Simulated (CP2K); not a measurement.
# I (Im-3m) in CP2K: single point with PBEsol

Aim: the single point of I with PBEsol.

Program: CP2K 2026.2. These are calculated values, not measurements. Logs are shortened: lines on timing, memory, paths and dates and some standing lists are left out, and cuts for length are marked.

### 1 The crystal as given

Symmetry: Im-3m, No. 229, cubic system. Conventional cell: a = 4.179 Å, b = 4.179 Å, c = 4.179 Å, α = 90.00°, β = 90.00°, γ = 90.00°. I (site symmetry m-3m) has 8 I at 3.62 Å as nearest neighbours.

The real solid is made of molecules; this cell is a model form.

### 2 Single point, PBEsol

Input file i_scf.inp:

```
&GLOBAL
  PROJECT i_scf
  RUN_TYPE ENERGY_FORCE
  PRINT_LEVEL LOW
&END GLOBAL
&FORCE_EVAL
  METHOD QS
  STRESS_TENSOR ANALYTICAL
  &DFT
    BASIS_SET_FILE_NAME BASIS_MOLOPT_UZH
    POTENTIAL_FILE_NAME POTENTIAL_UZH
    &MGRID
      CUTOFF 450
      REL_CUTOFF 60
      NGRIDS 5
    &END MGRID
    &QS
      METHOD GPW
      EPS_DEFAULT 1.0E-10
    &END QS
    &KPOINTS
      SCHEME MONKHORST-PACK 9 9 9
      GAMMA_CENTERED T
      SYMMETRY T
      SYMMETRY_BACKEND SPGLIB
    &END KPOINTS
    &SCF
      SCF_GUESS ATOMIC
      EPS_SCF 1.0E-6
      MAX_SCF 100
      ADDED_MOS 8
      CHOLESKY OFF
      EPS_EIGVAL 1.0E-7
      &DIAGONALIZATION ON
        ALGORITHM STANDARD
      &END DIAGONALIZATION
      &MIXING ON
        METHOD BROYDEN_MIXING
        ALPHA 0.4
        BETA 1.5
        NBUFFER 8
      &END MIXING
      &SMEAR ON
        METHOD GAUSSIAN
        SIGMA [eV] 0.1
      &END SMEAR
    &END SCF
    &XC
      &XC_FUNCTIONAL
        &GGA_X_PBE_SOL
        &END GGA_X_PBE_SOL
        &GGA_C_PBE_SOL
        &END GGA_C_PBE_SOL
      &END XC_FUNCTIONAL
    &END XC
    &PRINT
      &KPOINTS ON
      &END KPOINTS
      &MULLIKEN ON
      &END MULLIKEN
      &MO ON
        ENERGIES T
        OCCUPATION_NUMBERS T
        &EACH
          QS_SCF 0
        &END EACH
        ADD_LAST NUMERIC
      &END MO
      &E_DENSITY_CUBE ON
        STRIDE 1
      &END E_DENSITY_CUBE
      &V_HARTREE_CUBE ON
        STRIDE 1
      &END V_HARTREE_CUBE
      &ELF_CUBE ON
        STRIDE 1
      &END ELF_CUBE
    &END PRINT
  &END DFT
  &SUBSYS
    &CELL
      ABC 3.6189044222 3.6189044221 3.6189044222
      ALPHA_BETA_GAMMA 109.4712206335 109.4712206352 109.4712206354
      PERIODIC XYZ
    &END CELL
    &COORD
      I   0.0000000000 0.0000000000 0.0000000000
    &END COORD
    &KIND I
      BASIS_SET TZVP-MOLOPT-PBE-GTH-q7
      POTENTIAL GTH-PBE-q7
    &END KIND
    &PRINT
      &ATOMIC_COORDINATES ON
      &END ATOMIC_COORDINATES
      &CELL ON
      &END CELL
      &SYMMETRY ON
      &END SYMMETRY
    &END PRINT
  &END SUBSYS
  &PRINT
    &FORCES ON
    &END FORCES
    &STRESS_TENSOR ON
    &END STRESS_TENSOR
  &END PRINT
&END FORCE_EVAL
```

Potentials or basis: POTENTIAL_UZH I GTH-PBE-q7; TZVP-MOLOPT-PBE-GTH basis.

Started as:

```bash
OMP_NUM_THREADS=1 cp2k.psmp -i i_scf.inp -o i_scf.out
```

i_scf.out:

```text

 CP2K| version string:                                       CP2K version 2026.2
 CP2K| Input file name                                                 i_scf.inp

 GLOBAL| Force Environment number                                              1
 GLOBAL| Basis set file name                                    BASIS_MOLOPT_UZH
 GLOBAL| Potential file name                                       POTENTIAL_UZH
 GLOBAL| MM Potential file name                                     MM_POTENTIAL
 GLOBAL| Coordinate file name                                      __STD_INPUT__
 GLOBAL| Method name                                                        CP2K
 GLOBAL| Project name                                                      i_scf
 GLOBAL| Run type                                                   ENERGY_FORCE
 GLOBAL| FFT library                                                       FFTW3
 GLOBAL| Diagonalization library                                       ScaLAPACK
 GLOBAL| Cholesky decomposition library                                ScaLAPACK
 GLOBAL| DGEMM library                                                      BLAS
 GLOBAL| Direct generalized diagonalization requested                          F
 GLOBAL| Matrix multiplication library                                 ScaLAPACK
 GLOBAL| Global print level                                                  LOW
 GLOBAL| Total number of message passing processes                             1
 GLOBAL| Number of threads for this process                                    1
 GLOBAL| CPU model name                                                  UNKNOWN

 CELL| Volume [angstrom^3]:                                            36.484588
 CELL| Vector a [angstrom]:       3.619     0.000     0.000   |a| =     3.618904
 CELL| Vector b [angstrom]:      -1.206     3.412     0.000   |b| =     3.618904
 CELL| Vector c [angstrom]:      -1.206    -1.706     2.955   |c| =     3.618904
 CELL| Angle (b,c), alpha [degree]:                                   109.471221
 CELL| Angle (a,c), beta  [degree]:                                   109.471221
 CELL| Angle (a,b), gamma [degree]:                                   109.471221
 CELL| Numerically orthorhombic:                                              NO
 CELL| Periodicity                                                           XYZ

 CELL_REF| Volume [angstrom^3]:                                        36.484588
 CELL_REF| Vector a [angstrom     3.619     0.000     0.000   |a| =     3.618904
 CELL_REF| Vector b [angstrom    -1.206     3.412     0.000   |b| =     3.618904
 CELL_REF| Vector c [angstrom    -1.206    -1.706     2.955   |c| =     3.618904
 CELL_REF| Angle (b,c), alpha [degree]:                               109.471221
 CELL_REF| Angle (a,c), beta  [degree]:                               109.471221
 CELL_REF| Angle (a,b), gamma [degree]:                               109.471221
 CELL_REF| Numerically orthorhombic:                                          NO
 CELL_REF| Periodicity                                                       XYZ

 GENERATE|  Preliminary Number of Bonds generated:                             0
 GENERATE|  Achieved consistency in connectivity generation.

 *******************************************************************************
 *******************************************************************************
 **            Copyright (C) by CP2K developers group (2000-2026)             **
 *******************************************************************************

 TOTAL NUMBERS AND MAXIMUM NUMBERS

  Total number of            - Atomic kinds:                                   1
                             - Atoms:                                          1
                             - Shell sets:                                     1
                             - Shells:                                         7
                             - Primitive Cartesian functions:                  4
                             - Cartesian basis functions:                     18
                             - Spherical basis functions:                     17

  Maximum angular momentum of- Orbital basis functions:                        2
                             - Local part of the GTH pseudopotential:          0
                             - Non-local part of the GTH pseudopotential:      4

 MODULE QUICKSTEP: ATOMIC COORDINATES IN ANGSTROM

   Atom Kind Element         X             Y             Z       Z(eff)     Mass
      1    1 I    53      0.000000      0.000000      0.000000   7.0000 126.9045

 Crystal Symmetry Information
[... 38 lines left out ...]
 BRILLOUIN| Wavefunction type                                            COMPLEX
 BRILLOUIN| List of Kpoints [2 Pi/Bohr]                                       35
 BRILLOUIN| Number           Weight            X              Y              Z
 BRILLOUIN|     1           0.01097       -0.44444       -0.44444       -0.44444
 BRILLOUIN|     2           0.03292       -0.44444       -0.44444       -0.33333
 BRILLOUIN|     3           0.03292       -0.44444       -0.44444       -0.22222
 BRILLOUIN|     4           0.03292       -0.44444       -0.44444       -0.11111
 BRILLOUIN|     5           0.00823       -0.44444       -0.44444        0.44444
 BRILLOUIN|     6           0.03292       -0.44444       -0.33333       -0.33333
[... 27 lines left out ...]
 BRILLOUIN|    34           0.01646       -0.11111        0.00000        0.00000
 BRILLOUIN|    35           0.00137        0.00000        0.00000        0.00000
 *******************************************************************************

 Extrapolation method: initial_guess

 Number of electrons:                                                          7
 Number of occupied orbitals:                                                  4
 Number of molecular orbitals:                                                12

 Number of orbital functions:                                                 17
 Number of independent orbital functions:                                     17

 SCF WAVEFUNCTION OPTIMIZATION

  Step     Update method      Time    Convergence         Total energy    Change
  ------------------------------------------------------------------------------
     1 NoMix/Diag. 0.40E+00    0.5     0.20775097       -11.4635133401 -1.15E+01
     2 Broy./Diag. 0.40E+00    0.4     0.00409852       -11.5696491289 -1.06E-01
     3 Broy./Diag. 0.40E+00    0.4     0.01405174       -11.4778512311  9.18E-02
     4 Broy./Diag. 0.40E+00    0.4     0.00090749       -11.4278822662  5.00E-02
     5 Broy./Diag. 0.40E+00    0.4     0.00033559       -11.4229739847  4.91E-03
     6 Broy./Diag. 0.40E+00    0.5     0.00007529       -11.4228643072  1.10E-04
     7 Broy./Diag. 0.40E+00    0.5     0.00001191       -11.4228034493  6.09E-05
     8 Broy./Diag. 0.40E+00    0.5     0.00001640       -11.4228658673 -6.24E-05
     9 Broy./Diag. 0.40E+00    0.5     0.00000091       -11.4228800240 -1.42E-05

  *** SCF run converged in     9 steps ***

  Electronic density on regular grids:         -6.9999999999        0.0000000001
  Core density on regular grids:                6.9999999985       -0.0000000015
  Total charge density on r-space grids:       -0.0000000014
  Total charge density g-space grids:          -0.0000000014

  Overlap energy of the core charge distribution:               0.00000000000000
  Self energy of the core charge distribution:                -24.68328296174298
  Core Hamiltonian energy:                                      4.84091871719280
  Hartree energy:                                              10.61573465439352
  Exchange-correlation energy:                                 -2.19579107852689
  Smearing free energy correction:                             -0.00045935508185
  Fermi energy:                                                 0.11471012259389

  Total energy:                                               -11.42288002398049
  Total energy (extrapolated to sigma->0):                    -11.42265034643957

 MO| EIGENVALUES AND OCCUPATION NUMBERS FOR K POINT 1
 MO|
 MO|  Index      Eigenvalue [a.u.]        Eigenvalue [eV]             Occupation
 MO|      1              -0.292510              -7.959599               2.000000
 MO|      2               0.012842               0.349450               2.000000
 MO|      3               0.012842               0.349450               2.000000
 MO|      4               0.044719               1.216866               2.000000
 MO|      5               0.390835              10.635159               0.000000
 MO|      6               0.390835              10.635160               0.000000
 MO|      7               0.627190              17.066713               0.000000
 MO|      8               0.739226              20.115371               0.000000
 MO|      9               0.739226              20.115374               0.000000
 MO|     10               0.874609              23.799317               0.000000
 MO|     11               0.879291              23.926712               0.000000
 MO|     12               0.879291              23.926721               0.000000
 MO| Sum:                                                               8.000000
[... 228 lines left out ...]
 MO|      1              -0.318902              -8.677762               2.000000
 MO|      2              -0.016604              -0.451807               2.000000
 MO|      3               0.053966               1.468497               2.000000
 MO|      4               0.109300               2.974212               1.962644
 MO|      5               0.423417              11.521752               0.000000
 MO|      6               0.469866              12.785702               0.000000
 MO|      7               0.531973              14.475709               0.000000
 MO|      8               0.626305              17.042623               0.000000
 MO|      9               0.720227              19.598382               0.000000
 MO|     10               0.802705              21.842714               0.000000
 MO|     11               0.926297              25.205818               0.000000
 MO|     12               1.026980              27.945547               0.000000
 MO| Sum:                                                               7.962644
 MO| E(Fermi):            0.114710 a.u.          3.121421 eV

 [... the levels of further k-points ...]

 The electron density is written in Cube    file format to the file:

 i_scf-ELECTRON_DENSITY-1_0.cube

 !-----------------------------------------------------------------------------!
                     Mulliken Population Analysis

 #  Atom  Element  Kind  Atomic population                           Net charge
       1     I        1          7.000000                              0.000000
 # Total charge                              7.000000                  0.000000

 !-----------------------------------------------------------------------------!

               ----- ELF is computed on the real space grid -----

 ELF is written in Cube    file format to the file:

 i_scf-ELF_S1-1_0.cube

 ENERGY| Total FORCE_EVAL ( QS ) energy [hartree]            -11.422880355447507

 FORCES| Atomic forces [hartree/bohr]
 FORCES|   Atom     x               y               z               |f|
 FORCES|      1  3.63289351E-14 -4.98768618E-14 -1.90056649E-14   6.45655339E-14
 FORCES| Sum     3.63289351E-14 -4.98768618E-14 -1.90056649E-14
 FORCES| Total atomic force                                       6.45655339E-14

 STRESS| Analytical stress tensor [bar]
 STRESS|                        x                   y                   z
 STRESS|      x       -1.56860557768E+04  -3.64839062651E-02  -6.01019401379E-03
 STRESS|      y       -3.64839062651E-02  -1.56861203813E+04  -7.97159910438E-03
 STRESS|      z       -6.01019401379E-03  -7.97159910438E-03  -1.56860893621E+04
 STRESS| 1/3 Trace                                            -1.56860885068E+04
 STRESS| Determinant                                          -3.85961498060E+12

 STRESS| Eigenvectors and eigenvalues of the analytical stress tensor [bar]
 STRESS|                        1                   2                   3
 STRESS| Eigenvalues  -1.56861387301E+04  -1.56860875392E+04  -1.56860392510E+04
 STRESS|      x           0.406696167257     -0.038573538892      0.912748765891
 STRESS|      y           0.892797988020     -0.195028692215     -0.406048718505
 STRESS|      z           0.193674934168      0.980038719291     -0.044879043715
```

Wall time 6.2 s (1 thread of Arm Neoverse V1, shared host); peak memory 0.21 GiB.

What came out:

```yaml
Free_energy: -310.8324 eV
Pressure: -1.6 GPa
Band_gap_on_the_k_mesh: none (metal or under the smearing width)
```

Levels at points of the mesh, in eV from the Fermi level:
```tsv
k point	band 1	band 2	band 3	band 4	band 5	band 6	band 7	band 8
(0.00, 0.00, 0.00)	-13.24	0.81	0.81	0.81	6.72	11.14	11.14	11.14
```

Caveat: the potentials were made for another functional, which shifts forces and pressure; the basis of atomic orbitals isn't converged, which shifts pressures, moduli and gaps; an odd number of electrons without spin polarisation forces a metal; a magnetic or distorted state may lie lower. The run has no spin-orbit coupling, so splittings on I are missing.
